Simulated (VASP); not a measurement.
# AgPd (R-3m) in VASP: notebook

One crystal, AgPd, is run at these levels: PBE; tasks: single point.

Program: VASP 6.6.1. These are calculated values, not measurements. Logs are shortened: lines on timing, memory, paths and dates and some standing lists are left out, and cuts for length are marked.

### Step 1. The structure

Symmetry: R-3m, No. 166, trigonal system. The conventional cell has a = 2.824 Å, b = 2.824 Å, c = 13.903 Å, α = 90.00°, β = 90.00°, γ = 120.00°. Ag (site symmetry -3m) is surrounded by 6 Ag at 2.82 Å and 6 Pd at 2.83 Å. Pd (site symmetry -3m) has 6 Pd at 2.82 Å and 6 Ag at 2.83 Å as nearest neighbours.

The cell comes from a database or a generator and needn't be the stable form of this composition.

### Step 2. Single point, PBE

File INCAR:

```
PREC = Accurate
ENCUT = 520
EDIFF = 1E-7
ISMEAR = 0
SIGMA = 0.1
LREAL = F
LASPH = T
NELM = 100
ALGO = Normal
ISIF = 2
LWAVE = F
LCHARG = F
GGA = PE
NBANDS = 18
```

File KPOINTS:

```
Automatic mesh
0
Gamma
  6 6 6
```

File POSCAR:

```
AgPd
1.0
    1.4119428162      0.8151855650      4.6343553347
   -1.4119428162      0.8151855650      4.6343553347
    0.0000000000     -1.6303711301      4.6343553347
Ag Pd
1 1
Direct
    0.0000000000      0.0000000000      0.0000000000
    0.5000000000      0.5000000000      0.5000000000
```

Potentials or basis: VASP PAW PBE potentials, release 64 (Ag, Pd).

Run with:

```console
cat potpaw_PBE.64/Ag/POTCAR potpaw_PBE.64/Pd/POTCAR > POTCAR
mpirun -np 1 vasp_std > vasp.out
```

OUTCAR:

```text
PREC = Accurate
   ENCUT = 520
   EDIFF = 1E-7
   ISMEAR = 0
   LREAL = F
   LASPH = T
   NELM = 100
   ISIF = 2
   GGA = PE

 ion  position               nearest neighbor table
   1  0.000  0.000  0.000-   2 2.83   2 2.83   2 2.83   2 2.83   2 2.83   2 2.83
   2  0.500  0.500  0.500-   1 2.83   1 2.83   1 2.83   1 2.83   1 2.83   1 2.83

  LATTYP: Found a trigonal (rhomboedric) cell.
 ALAT       =     4.9127751210
 COS(alpha) =     0.8347998483

  Lattice vectors:

 A1 = (   1.4119428162,   0.8151855650,   4.6343553347)
 A2 = (  -1.4119428162,   0.8151855650,   4.6343553347)
 A3 = (   0.0000000000,  -1.6303711301,   4.6343553347)

Analysis of symmetry for initial positions (statically):
=====================================================================
 Subroutine PRICEL returns:
 Original cell was already a primitive cell.

 Routine SETGRP: Setting up the symmetry group for a
 trigonal (rhombohedral) supercell.

 Subroutine GETGRP returns: Found 12 space group operations
 (whereof 12 operations were pure point group operations)
 out of a pool of 12 trial point group operations.

The static configuration has the point symmetry D_3d.

Analysis of symmetry for dynamics (positions and initial velocities):
=====================================================================
 Subroutine PRICEL returns:
 Original cell was already a primitive cell.

 Routine SETGRP: Setting up the symmetry group for a
 trigonal (rhombohedral) supercell.

 Subroutine GETGRP returns: Found 12 space group operations
 (whereof 12 operations were pure point group operations)
 out of a pool of 12 trial point group operations.

The dynamic configuration has the point symmetry D_3d.

 Subroutine INISYM returns: Found 12 space group operations
 (whereof 12 operations are pure point group operations),
 and found     1 'primitive' translations

----------------------------------------------------------------------------------------

                                     Primitive cell

  volume of cell :      32.0047

  direct lattice vectors                    reciprocal lattice vectors
     1.411942816  0.815185565  4.634355335     0.354121990  0.204452426  0.071926581
    -1.411942816  0.815185565  4.634355335    -0.354121990  0.204452426  0.071926581
     0.000000000 -1.630371130  4.634355335     0.000000000 -0.408904853  0.071926581

  length of vectors
     4.912775121  4.912775121  4.912775121     0.415182624  0.415182624  0.415182624

  position of ions in fractional coordinates (direct lattice)
     0.000000000  0.000000000  0.000000000
     0.500000000  0.500000000  0.500000000

  ion indices of the primitive-cell ions
   primitive index   ion index
                 1           1
                 2           2

----------------------------------------------------------------------------------------

 KPOINTS: Automatic mesh

Automatic generation of k-mesh.
 Grid dimensions read from file:
 generate k-points for:    6    6    6

 Generating k-lattice:

  Cartesian coordinates                     Fractional coordinates (reciprocal lattice)
     0.059020332  0.034075404  0.011987763     0.166666667  0.000000000  0.000000000
    -0.059020332  0.034075404  0.011987763     0.000000000  0.166666667  0.000000000
     0.000000000 -0.068150809  0.011987763     0.000000000  0.000000000  0.166666667

  Length of vectors
     0.069197104  0.069197104  0.069197104

  Shift w.r.t. Gamma in fractional coordinates (k-lattice)
     0.000000000  0.000000000  0.000000000

 Subroutine IBZKPT returns following result:
 ===========================================

 Found     32 irreducible k-points:

 Following reciprocal coordinates:
            Coordinates               Weight
  0.000000  0.000000  0.000000      1.000000
  0.166667  0.000000 -0.000000      6.000000
  0.333333 -0.000000  0.000000      6.000000
  0.500000 -0.000000  0.000000      3.000000
  0.166667  0.166667 -0.000000      6.000000
  0.333333  0.166667 -0.000000     12.000000
[... 16 lines left out ...]
  0.500000  0.500000  0.166667      6.000000
 -0.333333  0.500000  0.166667     12.000000
 [... further k-points ...]
   k-points           NKPTS =     32   k-points in BZ     NKDIM =     32   number of bands    NBANDS=     18
   number of dos      NEDOS =    301   number of ions     NIONS =      2
   total plane-waves  NPLWV =  64000
   dimension x,y,z NGX =    40 NGY =   40 NGZ =   40
   dimension x,y,z NGXF=    80 NGYF=   80 NGZF=   80
   ions per type =               1   1
   NGX,Y,Z   is equivalent  to a cutoff of  13.54, 13.54, 13.54 a.u.
   NGXF,Y,Z  is equivalent  to a cutoff of  27.07, 27.07, 27.07 a.u.
 SYSTEM =  unknown system
   PREC   = accura    normal or accurate (medium, high low for compatibility)
   ISTART =      0    job   : 0-new  1-cont  2-samecut
   ICHARG =      2    charge: 1-file 2-atom 10-const
   ISPIN  =      1    spin polarized calculation?
   LNONCOLLINEAR =      F non collinear calculations
   LSORBIT =      F    spin-orbit coupling
   LASPH  =      T    aspherical Exc in radial PAW
   ENCUT  =  520.0 eV  38.22 Ry    6.18 a.u.   9.13  9.13  9.13*2*pi/ulx,y,z
   NELM   =    100;   NELMIN=  2; NELMDL= -5     # of ELM steps
   EDIFF  = 0.1E-06   stopping-criterion for ELM
   LREAL  =      F    real-space projection
   EDIFFG = 0.1E-05   stopping-criterion for IOM
   NSW    =      0    number of steps for IOM
   IBRION =     -1    ionic relax: 0-MD 1-quasi-New 2-CG
   NFREE  =      0    steps in history (QN), initial steepest desc. (CG)
   ISIF   =      2    stress and relaxation
   ISYM   =      2    0-nonsym 1-usesym 2-fastsym
   POTIM  = 0.5000    time-step for ionic-motion
   TEBEG  =    0.0;   TEEND  =   0.0 temperature during run
   PSTRESS=    0.0 pullay stress
   NELECT =      21.0000    total number of electrons
   NUPDOWN=      -1.0000    fix difference up-down
   EMIN   =  10.00;   EMAX   =-10.00  energy-range for DOS
   EFERMI =   0.00;   METHOD = LEGACY
   ISMEAR =     0;   SIGMA  =   0.10  broadening in eV -4-tet -1-fermi 0-gaus
   EFERMI_NEDOS =   21; number of points for ismear=-14 and -15
   IALGO  =     38    algorithm
   IMIX   =      4    mixing-type and parameters
     AMIX     =   0.40;   BMIX     =  1.00
     AMIX_MAG =   1.60;   BMIX_MAG =  1.00
  volume/ion in A,a.u.               =      16.00       107.99
  Fermi-wavevector in a.u.,A,eV,Ry     =   1.422579  2.688285 27.534551  2.023732
  Thomas-Fermi vector in A             =   2.543268
   LORBIT       =      0    0 simple, 1 ext, 2 COOP (PROOUT), +10 PAW based schemes
   GGA     = PE    functional components
   LHFCALC =     F    Hartree Fock is set to
   AEXX    =    0.0000 exact exchange contribution
   IVDW    =     0    specifies the selected vdW correction
   LEPSILON=     F    determine dielectric tensor
   LRPA    =     F    only Hartree local field effects (RPA)
 non-spin polarized calculation
 Gauss-broadening in eV      SIGMA  =   0.10
  energy-cutoff  :      520.00
  volume of cell :       32.00
 maximum number of plane-waves:       878
 NGX is ok and might be reduce to    40
   NGX = 19   NGY = 19   NGZ = 19

 number of electron      21.0000002 magnetization

 Free energy of the ion-electron system (eV)
  ---------------------------------------------------
  ext. energy  EPLUGINS =         0.00000000
  ---------------------------------------------------
  free energy    TOTEN  =        -8.09427564 eV

  energy without entropy =       -8.08978433  energy(sigma->0) =       -8.09202999

 E-fermi :   8.6281     XC(G=0): -12.6212

 val. band max:        8.6161659227   @ k =   0.5000   0.3333   0.3333
 cond. band min:       8.6406019568   @ k =  -0.3333   0.5000   0.3333
 fundamental gap:      0.0244360341
 Fermi energy:         8.6281439751

 k-point     1 :       0.0000    0.0000    0.0000
  band No.  band energies     occupation
      1       1.4640      2.00000
      2       2.9634      2.00000
      3       4.3041      2.00000
      4       4.3041      2.00000
      5       5.1795      2.00000
      6       5.1795      2.00000
[... 10 lines left out ...]
     17      28.3536      0.00000
     18      29.5664      0.00000

 k-point     2 :       0.1667    0.0000   -0.0000
  band No.  band energies     occupation
      1       2.2731      2.00000
      2       3.3967      2.00000
      3       4.1159      2.00000
      4       4.6934      2.00000
      5       4.7162      2.00000
      6       5.2112      2.00000
[... 10 lines left out ...]
     17      26.8946      0.00000
     18      26.9276      0.00000

 k-point     3 :       0.3333   -0.0000    0.0000
  band No.  band energies     occupation
      1       3.0954      2.00000
      2       3.9118      2.00000
      3       4.1292      2.00000
      4       4.8714      2.00000
      5       5.1756      2.00000
      6       5.2591      2.00000
[... 10 lines left out ...]
     17      25.8174      0.00000
     18      26.0624      0.00000

 k-point     4 :       0.5000   -0.0000    0.0000
  band No.  band energies     occupation
      1       2.9160      2.00000
      2       3.6449      2.00000
      3       4.5371      2.00000
      4       4.8684      2.00000
      5       5.1600      2.00000
      6       5.1917      2.00000
[... 10 lines left out ...]
     17      23.7453      0.00000
     18      24.4329      0.00000

 k-point     5 :       0.1667    0.1667   -0.0000
  band No.  band energies     occupation
      1       2.3150      2.00000
      2       3.3737      2.00000
      3       4.1421      2.00000
      4       4.6958      2.00000
      5       4.7186      2.00000
      6       5.1675      2.00000
[... 10 lines left out ...]
     17      26.5194      0.00000
     18      26.8266      0.00000

 k-point     6 :       0.3333    0.1667   -0.0000
  band No.  band energies     occupation
      1       3.4531      2.00000
      2       3.7839      2.00000
      3       3.9309      2.00000
      4       4.1913      2.00000
      5       4.9338      2.00000
      6       5.6843      2.00000
[... 10 lines left out ...]
     17      24.7731      0.00000
     18      27.9329      0.00000

 k-point     7 :       0.5000    0.1667   -0.0000
  band No.  band energies     occupation
      1       3.4459      2.00000
      2       3.6920      2.00000
      3       4.4032      2.00000
      4       4.6071      2.00000
      5       4.7424      2.00000
      6       5.2945      2.00000
[... 10 lines left out ...]
     17      21.3694      0.00000
     18      23.5057      0.00000

 k-point     8 :      -0.3333    0.1667    0.0000
  band No.  band energies     occupation
      1       3.3990      2.00000
      2       3.7189      2.00000
      3       4.3744      2.00000
      4       4.6256      2.00000
      5       4.8126      2.00000
      6       5.4035      2.00000
[... 10 lines left out ...]
     17      21.5457      0.00000
     18      25.5697      0.00000
[... 229 lines left out ...]
     17      25.8584      0.00000
     18      27.3790      0.00000

 k-point    20 :       0.5000    0.3333    0.1667
  band No.  band energies     occupation
      1       3.4822      2.00000
      2       3.8033      2.00000
      3       3.9250      2.00000
      4       4.1592      2.00000
      5       4.9815      2.00000
      6       5.7045      2.00000
[... 10 lines left out ...]
     17      25.8606      0.00000
     18      25.8986      0.00000

 k-point    21 :      -0.3333    0.3333    0.1667
  band No.  band energies     occupation
      1       3.3136      2.00000
      2       3.4636      2.00000
      3       4.0285      2.00000
      4       4.5845      2.00000
      5       5.0403      2.00000
      6       5.6075      2.00000
[... 10 lines left out ...]
     17      22.5269      0.00000
     18      23.5667      0.00000

 k-point    22 :      -0.1667    0.3333    0.1667
  band No.  band energies     occupation
      1       3.2770      2.00000
      2       3.4581      2.00000
      3       4.0591      2.00000
      4       4.5888      2.00000
      5       5.0771      2.00000
      6       5.7803      2.00000
[... 10 lines left out ...]
     17      22.9132      0.00000
     18      26.7863      0.00000

 k-point    23 :       0.5000    0.5000    0.1667
  band No.  band energies     occupation
      1       2.9468      2.00000
      2       3.2673      2.00000
      3       3.7461      2.00000
      4       4.9400      2.00000
      5       5.4565      2.00000
      6       5.7447      2.00000
[... 10 lines left out ...]
     17      25.0394      0.00000
     18      27.4407      0.00000

 k-point    24 :      -0.3333    0.5000    0.1667
  band No.  band energies     occupation
      1       3.1527      2.00000
      2       3.3298      2.00000
      3       3.8286      2.00000
      4       4.5670      2.00000
      5       5.1721      2.00000
      6       5.7934      2.00000
[... 10 lines left out ...]
     17      23.8995      0.00000
     18      25.9076      0.00000

 [... further k-points ...]

------------------------ aborting loop because EDIFF is reached ----------------------------------------

  FORCE on cell =-STRESS in cart. coord.  units (eV):
  Direction    XX          YY          ZZ          XY          YZ          ZX
  --------------------------------------------------------------------------------------
  -------------------------------------------------------------------------------------
  Total        0.5115125      0.5115125      0.6995065     -0.0000000     -0.0000000      0.0000000
  in kB       25.6066421     25.6066421     35.0177457     -0.0000000     -0.0000000      0.0000000
  external PRESSURE =      28.7436766 kB  Pullay stress =       0.0000000 kB

 VOLUME and BASIS-vectors are now :
 -----------------------------------------------------------------------------
  energy-cutoff  :      520.00
  volume of cell :       32.00
      direct lattice vectors                 reciprocal lattice vectors
     1.411942816  0.815185565  4.634355335     0.354121990  0.204452426  0.071926581
    -1.411942816  0.815185565  4.634355335    -0.354121990  0.204452426  0.071926581
     0.000000000 -1.630371130  4.634355335     0.000000000 -0.408904853  0.071926581

 POSITION                                       TOTAL-FORCE (eV/Angst)
 -----------------------------------------------------------------------------------
      0.00000      0.00000      0.00000        -0.000000     -0.000000      0.000000
      0.00000     -0.00000      6.95153         0.000000      0.000000     -0.000000
 -----------------------------------------------------------------------------------
    total drift:                               -0.000000     -0.000000     -0.000000

  FREE ENERGIE OF THE ION-ELECTRON SYSTEM (eV)
  ---------------------------------------------------
  free  energy   TOTEN  =        -8.0942756418 eV

  energy  without entropy=       -8.0897843294  energy(sigma->0) =       -8.09202999
```

It took 41 s on 1 thread of Intel Xeon Platinum 8488C (Sapphire Rapids), shared host; peak memory 0.24 GiB.

Results:

```yaml
Free_energy: -8.0943 eV
Pressure: 2.9 GPa
Band_gap_on_the_k_mesh: none (metal or under the smearing width)
```

Caveat: the k mesh is coarse (spacing up to 0.43 Å⁻¹), so the values aren't converged.

[end of part 1 of 2]
